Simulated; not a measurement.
# NaCrO2: how the settings move a single-point run

How sensitive is a single-point run of NaCrO2 to its settings? A reference run comes first, then one run with altered input.

Computed with an electronic-structure code (reference: DFT, PBE+U, PAW with the program's default frozen-core files, scalar-relativistic, unless a step's input says otherwise).

### 1 The starting structure

Symmetry: R-3m, No. 166, trigonal system. The conventional cell has a = 2.991 Å, b = 2.991 Å, c = 15.762 Å, α = 90.00°, β = 90.00°, γ = 120.00°. Na (site symmetry -3m) is surrounded by 6 O at 2.34 Å. Cr (site symmetry -3m) is surrounded by 6 O at 2.02 Å. O (site symmetry 3m) is surrounded by 3 Cr at 2.02 Å and 3 Na at 2.34 Å.

Coordinates:

```cif
data_structure
_symmetry_space_group_name_H-M 'R-3m:H'
_symmetry_Int_Tables_number 166
_cell_length_a 2.9908
_cell_length_b 2.9908
_cell_length_c 15.7623
_cell_angle_alpha 90.000
_cell_angle_beta 90.000
_cell_angle_gamma 120.000
_cell_volume 122.10
loop_
_atom_site_label
_atom_site_type_symbol
_atom_site_symmetry_multiplicity
_atom_site_Wyckoff_symbol
_atom_site_fract_x
_atom_site_fract_y
_atom_site_fract_z
_atom_site_occupancy
Na1 Na 3 b 0.66667 0.33333 0.83333 1
Cr1 Cr 3 a 0.00000 0.00000 0.00000 1
O1 O 6 c 0.33333 0.66667 0.93386 1
```

### 2 Baseline

The input, input.yaml:

```yaml
crystal:
  lattice:
    - [1.4954021916, 0.8633708578, 5.2541103959]
    - [-1.4954021916, 0.8633708578, 5.2541103959]
    - [0.0, -1.7267417157, 5.2541103959]
  atoms:
    - { symbol: Na, position: [0.5, 0.5, 0.5] }
    - { symbol: Cr, position: [0.0, 0.0, 0.0], spin: 3.0 }
    - { symbol: O, position: [0.26719628, 0.26719628, 0.26719628] }
    - { symbol: O, position: [0.73280372, 0.73280372, 0.73280372] }
magnetization:
  spin_polarized: true
kpoints:
  mp_grid: { grid: [11, 11, 11] }
scf:
  occupations: { method: fermi_dirac, width: 0.05 }
hamiltonian:
  xc: pbe
  pseudopotentials: { kind: paw }
  hubbard: { sites: [{ species: Cr, l: d, u_eff: 1.5 }] }
output:
  forces: true
  stress: true
  eigenvalues: true
  hubbard: { sites: [{ species: Cr, l: d }] }
  populations: true
```

The run is started by

```sh
dft run input.yaml --threads 2 --pin off --max-ram 6144MiB --backend cpu --events-out ev --progress --plain --runs-dir out
```

From the output:

```text
[...]
Basis set: ecut = 420 eV, 791 PW (Γ), FFT grids on a1−a3, a2−a3, a3, exchange–correlation on 40×40×80 points (8 copies of the dense FFT grid, shifted against one another)
[...]
Magnetic group: BNS 166.97 (UNI 1327), of the structure as read, at distance tolerance 3.4e-5 Å
k-points: 146 of 1331
[...]
SCF iter   1: F=—  HF=-6000.381032 eV  |F-HF|=—  |Δ(HF+E_count)|=         —  Δρ=5.28e-2 (↑5.28e-2 ↓3.99e-2)  dr2=2.21e0  dr2_m=2.65e-1  M=3.000 μB ∫|m|=3.172 μB  β_m=1.00  ethr=3.10e-3  ⟨swp⟩=5.0  Hψ=24862  notcnv=0
preconditioner: auto → none  [insulator: Δε(μ)=0.858 eV  Ē_g=16.476 eV  σ=0.050 eV  W_gap=1.00  n_scr=16 (ndim 8)  ℏωp=29.1 eV  f_vac=0.000  D(μ)=0.00/eV (n_scr^D=0)  ε∞_Penn≈4.1]
SCF iter   2: F=—  HF=-6000.470727 eV  |F-HF|=—  |Δ(HF+E_count)|=   8.97e-2  Δρ=2.59e-2 (↑2.59e-2 ↓2.17e-2)  dr2=4.20e-1  dr2_m=8.86e-3  M=3.000 μB ∫|m|=3.245 μB  β_m=1.00  ethr=3.10e-3  ⟨swp⟩=2.2  Hψ=14395  notcnv=0  defer=200
[...]
SCF iter  12: F=—  HF=-6000.801242 eV  |F-HF|=—  |Δ(HF+E_count)|=   4.61e-6  Δρ=2.27e-5 (↑2.27e-5 ↓1.98e-5)  dr2=4.52e-8  dr2_m=1.59e-7  M=3.000 μB ∫|m|=3.087 μB  β_m=0.78  ethr=2.86e-10  ⟨swp⟩=6.2  Hψ=32082  notcnv=0
SCF iter  13: F=-6000.801242 eV  HF=-6000.801242 eV  |F-HF|=1.74e-8  |Δ(HF+E_count)|=   1.23e-7  Δρ=7.00e-6 (↑3.18e-6 ↓7.00e-6)  dr2=2.29e-8  dr2_m=6.04e-9  M=3.000 μB ∫|m|=3.087 μB  ethr=1.29e-10  ⟨swp⟩=4.6  Hψ=22447  notcnv=0
[...]
SCF converged after 13 iterations
Magnetization: 3.0000 μB (19.0000 up, 16.0000 down)
[...]
Free energy (F): -6000.801242 eV
[...]
E sigma→0 (E₀):  -6000.801242 eV
Fermi energy:    11.271506 eV
[...]
  P = ⅓ Tr σ = 5.3537 GPa (53.537 kbar)
[...]
```

Run time: 15 s. Hardware: 2 threads of Arm Neoverse V1, shared host; peak memory 0.58 GiB.

### 3 Variant: dispersion d3bj

Edit input.yaml of step 2 so:

```diff
@@ -20,2 +20,3 @@
   hubbard: { sites: [{ species: Cr, l: d, u_eff: 1.5 }] }
+  dispersion: d3bj
 output:
@@ -24,3 +25,2 @@
   eigenvalues: true
-  hubbard: { sites: [{ species: Cr, l: d }] }
   populations: true
```

The run is started by

```sh
dft run input.yaml --threads 2 --pin off --max-ram 6144MiB --backend cpu --events-out ev --progress --plain --runs-dir out
```

Output (excerpt; [...] marks lines left out):

```text
[...]
Na: projections on atomic orbitals take those of the free atom [He] 2s2 2p6 3s1, of charge +0.00 (hamiltonian.pseudopotentials.projection_atoms); the dataset's partial waves leave at most 1.8e-8 of an orbital's norm unspanned inside its sphere
Cr: projections on atomic orbitals take those of the free atom [Ne] 3s2 3p6 3d5 4s1, of charge +0.00 (hamiltonian.pseudopotentials.projection_atoms); the dataset's partial waves leave at most 7.0e-7 of an orbital's norm unspanned inside its sphere
O: projections on atomic orbitals take those of the free atom [He] 2s2 2p4, of charge +0.00 (hamiltonian.pseudopotentials.projection_atoms); the dataset's partial waves leave at most 1.9e-8 of an orbital's norm unspanned inside its sphere
[...]
Pseudopotentials: kind: paw
Pseudopotential: Na, paw, valence charge 9, recommended cutoff 420 eV (normal)
Pseudopotential: Cr, paw, valence charge 14, recommended cutoff 420 eV (normal)
Pseudopotential: O, paw, valence charge 6, recommended cutoff 420 eV (normal)
Functional definition: PBE
[...]
Crystal: 4 atoms, lattice volume = 40.701 Å³
Basis set: ecut = 420 eV, 791 PW (Γ), FFT grids on a1−a3, a2−a3, a3, exchange–correlation on 40×40×80 points (8 copies of the dense FFT grid, shifted against one another)
Bands: 23, of which v1, the nominal top of the filled ones, is band 18 counted from 1 (17 counted from 0)
Symmetry: 12 space group operations
[...]
SCF iter  13: F=-6001.754086 eV  HF=-6001.754086 eV  |F-HF|=1.74e-8  |Δ(HF+E_count)|=   1.23e-7  Δρ=7.00e-6 (↑3.18e-6 ↓7.00e-6)  dr2=2.29e-8  dr2_m=6.04e-9  M=3.000 μB ∫|m|=3.087 μB  ethr=1.29e-10  ⟨swp⟩=4.6  Hψ=22447  notcnv=0
[...]
SCF converged after 13 iterations
Magnetization: 3.0000 μB (19.0000 up, 16.0000 down)
Absolute magnetization: 3.0876 μB (∫|ρ↑−ρ↓|, with the PAW one-centre terms)
Spin contamination: 0.0226 ħ² per cell (⟨S²⟩ above its minimum at these occupations)
Per-site moments (μB) at R_I (Å): [(-1.8920918052306703e-5, 0.966741435563421), (2.4594872072942944, 0.8320227543566598), (0.004348441723193941, 0.8320227543566598), (0.0043484417231941744, 0.8320227543566602)]
Free energy (F): -6001.754086 eV
[...]
E sigma→0 (E₀):  -6001.754086 eV
Fermi energy:    11.271506 eV
[...]
--- Forces (eV/Å), atoms counted from 1 ---
  atom   1  Na    -0.00000000     0.00000000     0.00000000
  atom   2  Cr     0.00000000     0.00000000    -0.00000000
  atom   3  O      0.00000000     0.00000000    -0.05117839
  atom   4  O      0.00000000    -0.00000000     0.05117839
[...]
--- Stress (GPa, compression-positive) ---
        1.676663       0.000000       0.000000
        0.000000       1.676663       0.000000
        0.000000       0.000000       1.117908
  P = ⅓ Tr σ = 1.4904 GPa (14.904 kbar)
--- Band table (eV; the first three rows and the last of 292) ---
[... band rows left out ...]
[...]
Occupation matrices written to <dir>
--- Löwdin populations: 4 sites ---
  site symbol       q [e]    m [muB]
     0     Na      8.2627     0.0164
     1     Cr     12.8020     2.9207
     2      O      6.8908     0.0150
     3      O      6.8908     0.0150
  spilling = 0.004391 (of n_electrons = 35.000000)
```

Wall time 16 s (2 threads of Arm Neoverse V1, shared host); peak memory 0.58 GiB.

The energy moves by -238.2 meV/atom, nearly all of it the dispersion term itself (-238.2 meV/atom); that offset belongs to the model and is no gain or loss of stability; the pressure goes from 5.4 to 1.5 GPa.

### 4 Side by side

```csv
run,ending,energy change,pressure (GPa),gap (eV),abs. moment (μB),force (eV/Å),cycles,time
reference,converged,0,5.4,2.26,3.09,0.05,13,15 s
1: dispersion d3bj,converged,-238.2 meV/atom (offset of the dispersion model),1.5,2.26,3.09,0.05,13,16 s
```

Times don't compare one to one where runs were asked for different outputs or read a saved state (see the inputs); cycles may leave out searches for a lower state.

Residual by cycle in the longest SCF loop of each run; runs are numbered as in the table. The quantity is the density residual dr2, in eV.

```csv
cycle,reference,run 1
1,2.21,2.21
2,0.42,0.42
3,0.194,0.194
4,0.0215,0.0215
5,0.00332,0.00332
6,9.3e-5,9.3e-5
8,0.0161,0.0161
9,2.3e-4,2.3e-4
10,2.6e-5,2.6e-5
11,1.5e-5,1.5e-5
12,4.5e-8,4.5e-8
13,2.3e-8,2.3e-8
```

**Reading.** The energy moves by -238.2 meV/atom, nearly all of it the dispersion term itself (-238.2 meV/atom); that offset belongs to the model and is no gain or loss of stability; the pressure goes from 5.4 to 1.5 GPa.
